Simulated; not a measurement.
**NaNiO₂ (R-3m): electronic heat capacity from the density of states**

The calculation used DFT PBE+U, scalar-relativistic, plane waves, PAW.

Plane waves to 420 eV, a k mesh through Γ of 18×18×18 on the computed 4-atom cell and Gaussian smearing (0.10 eV); U_eff Ni 6.20 eV on the d shells (Löwdin-orthogonalised atomic orbitals); collinear spin from starting moments 0 1.56 -0.24 -0.24 μB.

Relaxed cell: R-3m, a = 3.027 Å, b = 3.027 Å, c = 15.960 Å, α = 90.00°, β = 90.00°, γ = 120.00°, 4 atoms in the primitive cell. Whether it is the stable form of this composition wasn't checked.

The density of states at the Fermi level is 2.727 states/eV in the cell of 4 atoms (1 formula unit; both spins, tetrahedra on a 27×27×27 mesh). The run ends with a moment of 1.00 μB a cell (largest on a site 1.42 μB), and the figure is for this state; a paramagnetic sample can have a quite different one. Another magnetic order, if the compound takes it, can change N(E_F) and the shape of the cell a good deal, and may open a gap, where γ is close to zero.

Problem. What Sommerfeld coefficient does this give?

Solution. Per formula unit N(E_F) = 2.727 states/eV. γ = (π²/3) k_B² N(E_F) N_A = 2.357 mJ/(mol K²) per state/eV, so γ = 6.4 mJ/(mol K²), a mole of formula units. This is the bare band result: a measured γ of the same phase and magnetic order is as a rule larger by a factor 1 + λ from phonons and spin fluctuations. N(E_F) at one energy is sensitive to the mesh where the density of states has sharp peaks.

The state reached may not be the lowest one. The cell holds one magnetic atom, so it can only be ferromagnetic; an antiferromagnetic order may lie lower.

Only this magnetic start was tried.

Cost: 1 run of about 6 core-minutes, on Arm Neoverse V1 (shared hosts).